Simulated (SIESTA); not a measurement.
NbB2:

```
Nb B
1.0
     3.08600    0.00000    0.00000
    -1.54300    2.67255    0.00000
     0.00000    0.00000    3.30600
Nb B
1 2
Direct
  0.00000 0.00000 0.00000
  0.66667 0.33333 0.50000
  0.33333 0.66667 0.50000
```

| Quantity | Value |
| --- | --- |
| Program | SIESTA 5.4.2 |
| Task | single point |
| Functional | PBE |
| Potentials or basis | PseudoDojo 0.4 standard (PBE files) |
| Basis | DZP (energy shift 0.003 Ry; two zetas on semicore shells) |
| Grid cutoff | 800 Ry |
| Energy shift | 0.003 Ry |
| k mesh | 10 × 10 × 8 |
| Occupations | fermi-dirac, width 0.05 eV |
| Spin | no spin polarisation |

On this cell: pressure 8.2 GPa; largest force under 0.003 eV/Å; band gap on the k mesh none (metal or under the smearing width).

The same run follows on a disturbed copy (atoms moved at random, drawn with an rms of 0.05 Å):

```
Nb B
1.0
     3.08600    0.00000    0.00000
    -1.54300    2.67255    0.00000
     0.00000    0.00000    3.30600
Nb B
1 2
Cartesian
  0.0032 -0.0156 0.0345
  1.5285 0.8822 1.6358
  0.0390 1.7519 1.7127
```

What changes?

The energy (extrapolated to zero smearing) moves by +14.3 meV/atom; pressure 8.6 GPa; largest force 0.972 eV/Å; band gap on the k mesh none (metal or under the smearing width).

Forces in eV/Å, atoms in the order of the input:
```
Nb   0.110 -0.042 -0.224
B    0.722 -0.320  0.567
B   -0.832  0.362 -0.343
```

Stress tensor (GPa, compression positive):
```
10.01 -0.42  0.09
-0.42  9.53 -0.04
 0.09 -0.04  6.26
```

Caveats: the basis of atomic orbitals isn't converged, which shifts pressures, moduli and gaps.

Of two timed runs behind this (PBE single point; inputs of 3 atoms), the shorter needed 3.4 min of wall time and the longer 3.7 min, on one thread of Arm Neoverse V1. Launch command: `siesta < NbB2.fdf > NbB2.out 2>&1`. The hosts were shared with other jobs.
